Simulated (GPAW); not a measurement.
# TiSe (P6_3/mmc) in GPAW: single point with PBE

Aim: the single point of TiSe with PBE.

All numbers are computed with GPAW 26.7.0; they aren't measurements. Logs are shortened: lines on timing, memory, paths and dates and some standing lists are left out, and cuts for length are marked. The log counts tension as positive stress, the text compression.

**1. The structure**

The structure is hexagonal, space group P6_3/mmc (No. 194). Conventional cell: a = 3.559 Å, b = 3.559 Å, c = 6.220 Å, α = 90.00°, β = 90.00°, γ = 120.00°. Se (site symmetry -6m2) has 6 Ti at 2.58 Å as nearest neighbours. Ti (site symmetry -3m) is surrounded by 6 Se at 2.58 Å.

**2. Single point, PBE**

The input, run.py:

```python
from ase.dft.bandgap import bandgap
from ase.io import read, write
from ase.units import GPa
from gpaw import GPAW, PW

atoms = read('POSCAR')

calc = GPAW(mode=PW(500),
            xc='PBE',
            kpts={'size': (7, 7, 4), 'gamma': True},
            occupations={'name': 'fermi-dirac', 'width': 0.05},
            nbands=34,
            maxiter=120,
            txt='gpaw.txt')
atoms.calc = calc
energy = atoms.get_potential_energy()
forces = atoms.get_forces()
stress = atoms.get_stress()
calc.write('gs.gpw')
write('result.traj', atoms)
print(f'Energy: {energy:.6f} eV')
print('Forces (eV/A):')
print(forces.round(4))
print('Stress (GPa):', (stress / GPa).round(3))
print('Fermi level:', round(calc.get_fermi_level(), 4), 'eV')
print(f'Gap: {bandgap(calc)[0]:.4f} eV, direct: {bandgap(calc, direct=True)[0]:.4f} eV')
```

The input, POSCAR:

```
TiSe
1.0
    3.5590000000      0.0000000000      0.0000000000
   -1.7795000000      3.0821844121      0.0000000000
    0.0000000000      0.0000000000      6.2200000000
Se Ti
2 2
Direct
    0.6666666667      0.3333333333      0.7500000000
    0.3333333333      0.6666666667      0.2500000000
    0.0000000000      0.0000000000      0.5000000000
    0.0000000000      0.0000000000      0.0000000000
```

Potentials or basis: GPAW PAW data sets (gpaw-data 1.2.1), pw.

On the command line:

```sh
$ OMP_NUM_THREADS=1 python run.py
```

gpaw.txt:

```text
__  _  _
 | _ |_)|_||  |
 |__||  | ||/\| - 26.7.0

Input parameters:
  mode=PW(ecut=500.0),
  kpts=MonkhorstPack(size=(7, 7, 4), gamma=True),
  maxiter=120,
  nbands=34,
  occupations=Occupations(name='fermi-dirac', width=0.05),
  xc=XC(name='PBE')

Diagonalizing LCAO Hamiltonian
Converting LCAO to pw mode

            Se

       Ti
         Se

       Ti

Atoms  # Å, Bohr magnetons
|   | symbol |         x |        y |        z |    initial magnetic moments |
|---|--------|-----------|----------|----------|-----------------------------|
| 0 |     Se |  1.779500 | 1.027395 | 4.665000 | ( 0.0000,  0.0000,  0.0000) |
| 1 |     Se | -0.000000 | 2.054790 | 1.555000 | ( 0.0000,  0.0000,  0.0000) |
| 2 |     Ti |  0.000000 | 0.000000 | 3.110000 | ( 0.0000,  0.0000,  0.0000) |
| 3 |     Ti |  0.000000 | 0.000000 | 0.000000 | ( 0.0000,  0.0000,  0.0000) |

Unit cell  # Å
| periodic |         x |        y |        z |  lengths |     angles |
|----------|-----------|----------|----------|----------|------------|
|      yes |  3.559000 | 0.000000 | 0.000000 | 3.559000 |  90.000000 |
|      yes | -1.779500 | 3.082184 | 0.000000 | 3.559000 |  90.000000 |
|      yes |  0.000000 | 0.000000 | 6.220000 | 6.220000 | 120.000000 |

Number of symmetries: 12
Symmetry operations  # r_c * U_cc + t_c -> r_c
|    | kind |            matrix            |
|----|------|------------------------------|
|  0 |  σ   |  1, 1, 0,  0,-1, 0,  0, 0, 1 |
|  1 |  S6  |  1, 1, 0, -1, 0, 0,  0, 0,-1 |
|  2 |  E   |  1, 0, 0,  0, 1, 0,  0, 0, 1 |
|  3 |  C2  |  1, 0, 0, -1,-1, 0,  0, 0,-1 |
|  4 |  C2  |  0, 1, 0,  1, 0, 0,  0, 0,-1 |
|  5 |  C3  |  0, 1, 0, -1,-1, 0,  0, 0, 1 |
|  6 |  S6  |  0,-1, 0,  1, 1, 0,  0, 0,-1 |
|  7 |  σ   |  0,-1, 0, -1, 0, 0,  0, 0, 1 |
|  8 |  σ   | -1, 0, 0,  1, 1, 0,  0, 0, 1 |
|  9 |  i   | -1, 0, 0,  0,-1, 0,  0, 0,-1 |
| 10 |  C3  | -1,-1, 0,  1, 0, 0,  0, 0, 1 |
| 11 |  C2  | -1,-1, 0,  0, 1, 0,  0, 0,-1 |

BZ-sampling:
  Number of BZ points: 196
  Number of IBZ points: 28

  Monkhorst-Pack size: [7, 7, 4]
  Monkhorst-Pack shift: [0.0, 0.0, 0.125]

K-points  # in reciprocal-cell coordinates
|     |                                coordinates |     weight |
|-----|--------------------------------------------|------------|
|   0 | (  0.00000000,   0.00000000,   0.00000000) | 0.00510204 |
|   1 | (  0.00000000,   0.00000000,   0.25000000) | 0.01020408 |
|   2 | (  0.00000000,   0.00000000,   0.50000000) | 0.00510204 |
|   3 | (  0.14285714,   0.00000000,  -0.25000000) | 0.03061224 |
|   4 | (  0.14285714,   0.00000000,   0.00000000) | 0.03061224 |
|   5 | (  0.14285714,   0.00000000,   0.25000000) | 0.03061224 |
|   6 | (  0.14285714,   0.00000000,   0.50000000) | 0.03061224 |
|   7 | (  0.28571429,  -0.14285714,   0.00000000) | 0.03061224 |
|   8 | (  0.28571429,  -0.14285714,   0.25000000) | 0.06122449 |
|   9 | (  0.28571429,  -0.14285714,   0.50000000) | 0.03061224 |
| ... |                                            |            |
|  27 | (  0.42857143,   0.42857143,   0.50000000) | 0.03061224 |

Plane wave coefficients: 1786
Cutoff: 500.0 eV

Spin-components: 1 (collinear spins)
Bands:           34
Projectors:      22
Spin-degeneracy: 2
Datatype:        complex128

Parallelization:
  kpt:    1
  domain: 1
  band:   1

Density:
  Valence electrons: 36.0
  Components: 1
  Grid points: [20 20 35]
  Charge: 0.0  # |e|

Potential:
  Grid points: [20 20 35]

species:
  Se:
    name:    Selenium
    Z:       34.0
    valence: 6
    core:    28
    charge:  0.0  # [|e|]
    compensation charges:
      type: gauss
      rc: 0.27  # [Å]
      lmax: 2
    cutoffs:
      filter: 1.77  # [Å]
      core: 2.67  # [Å]
    projectors
    | kind |    occ | energy [eV] | rcut [Å] |
    |------|--------|-------------|----------|
    |   4s |  2.000 |     -17.277 |    0.847 |
    |   4p |  4.000 |      -6.512 |    1.005 |
    |    s |        |       9.935 |    0.847 |
    |    p |        |      20.699 |    1.005 |
    |    d |        |       0.000 |    0.847 |

    Using partial waves for Se as LCAO basis

  Ti:
    name:    Titanium
    Z:       22.0
    valence: 12
    core:    10
    charge:  0.0  # [|e|]
    compensation charges:
      type: gauss
      rc: 0.38  # [Å]
      lmax: 2
    cutoffs:
      filter: 2.23  # [Å]
      core: 1.02  # [Å]
    projectors
    | kind |    occ | energy [eV] | rcut [Å] |
    |------|--------|-------------|----------|
    |   3s |  2.000 |     -62.623 |    1.270 |
    |   4s |  2.000 |      -4.466 |    1.270 |
    |   3p |  6.000 |     -38.862 |    1.058 |
    |   4p |  0.000 |      -1.466 |    1.058 |
    |   3d |  2.000 |      -4.258 |    1.058 |
    |    d |        |      22.953 |    1.058 |

    Using partial waves for Ti as LCAO basis

Reference energy: -178655.092824  # eV

eigensolver:
  PPCG
  Converge bands: occupied
  niter=2

density mixing:
  MSR1-Mixer
  Pratt-step length: 0.05
  Maximum mixing coefficient: 0.75
  Old densities: 10
  SVD Regularization: 0.005
  Good broyden scale: 1.0
  Trust region scale: 1.0
  Backstep threshold: 4.0
  History deletion threshold: 6.0
  Fourier metric: weight=20.0, sigma=0.015

occupation numbers:
  Fermi-Dirac:
    width: 0.0500  # eV

poisson solver:
  ecut: 4000.0  # eV

xc functional:
  name: PBE with 2 nearest neighbor stencil

convergence criteria:
- Maximum [total energy] change in last 3 cyles: 0.0005 eV / valence electron
- Maximum integral of absolute [dens]ity change: 0.0001 electrons / valence electron
- Maximum integral of absolute [eigenst]ate change: 4e-08 eV^2 / valence electron
maximum number of iterations: 120

SCF iterations
|iter     | |      energy | eigst |  dens |
|---------|-|-------------|-------|-------|
|iter:   1| |  -24.417791 | +0.34 |       |
|iter:   2| |  -24.451118 | -2.24 | -1.45 |
|iter:   3| |  -24.617675 | -1.56 | -1.47 |
|iter:   4| |  -24.513114 | -1.77 | -1.56 |
|iter:   5| |  -24.691507 | -2.44 | -1.55 |
|iter:   6| |  -24.400373 | -2.87 | -1.39 |
|iter:   7| |  -24.401105 | -3.78 | -2.34 |
|iter:   8| |  -24.400913c| -4.09 | -2.63 |
|iter:   9| |  -24.400924c| -5.71 | -3.37 |
|iter:  10| |  -24.400921c| -6.88 | -3.93 |
|iter:  11| |  -24.400921c| -7.57c| -4.65c|

Converged in 11 steps
Energy contributions relative to reference atoms: (reference = -178655.092824)

Energy contributions:
  Kinetic:          40.957266
  Coulomb:         -35.959625
  Zero:             -0.277675
  External:          0.000000
  Xc:              -29.107147
  Entropy:          -0.027480
  Spinorbit:         0.000000
  ----------------------------
  Free energy:     -24.414661
  Extrapolated:    -24.400921

dipole moment: (-11.260220, -19.503273, -19.679251)  # |e|*Ang

Fermi level: 10.342
Eigenvalues  # (at kpt = [0.000, 0.000, 0.000])
| band index |      eig [eV] | occ [0-2] |
|------------|---------------|-----------|
|          0 |       -47.036 |     2.000 |
|        ... |               |           |
|         13 |         7.992 |     2.000 |
|         14 |         8.454 |     2.000 |
|         15 |         8.643 |     2.000 |
|         16 |         8.643 |     2.000 |
|         17 |         9.889 |     2.000 |
|         18 |         9.889 |     2.000 |
[... 8 lines left out ...]
|         27 |        14.323 |     0.000 |
|         28 |        17.408 |     0.000 |
|        ... |               |           |
|         33 |        22.325 |     0.000 |

No gap
No difference between direct/indirect transitions

Forces  # eV/Ang
|        x |       y |        z |
|----------|---------|----------|
|  0.00000 | 0.00000 |  0.00015 |  # Se   0
| -0.00000 | 0.00000 | -0.00015 |  # Se   1
| -0.00000 | 0.00000 |  0.00000 |  # Ti   2
|  0.00000 | 0.00000 |  0.00000 |  # Ti   3

Stress tensor  # eV/Ang^3
|         x |         y |         z |
|-----------|-----------|-----------|
| -0.009169 | -0.000000 |  0.000000 |
| -0.000000 | -0.009169 |  0.000000 |
|  0.000000 |  0.000000 | -0.068534 |

# Writing to gs.gpw (mode='')
```

stdout:

```text
Energy: -24.400921 eV
Forces (eV/A):
[[ 0.      0.      0.0002]
 [-0.      0.     -0.0002]
 [-0.      0.      0.    ]
 [ 0.      0.      0.    ]]
Stress (GPa): [ -1.469  -1.469 -10.98    0.      0.     -0.   ]
Fermi level: 10.3421 eV
Gap: 0.0000 eV, direct: 0.0000 eV
```

It took 32 s on 1 thread of Arm Neoverse V2, shared host; peak memory 0.18 GiB.

Results:

```
Free energy            : -24.4147 eV
Pressure               : 4.6 GPa
Band gap on the k mesh : none (metal or under the smearing width)
```

Levels at points of the mesh, in eV from the Fermi level:
```
           k point  band 15  band 16  band 17  band 18  band 19  band 20  band 21  band 22
(0.00, 0.00, 0.00)    -1.89    -1.70    -1.70    -0.45    -0.45    -0.42    -0.42     1.18
(0.00, 0.00, 0.50)    -3.41    -3.41     0.10     0.10     0.10     0.10     0.12     0.12
```

Caveat: the cutoff is short for stress and forces, so pressures can be off by a GPa or more.
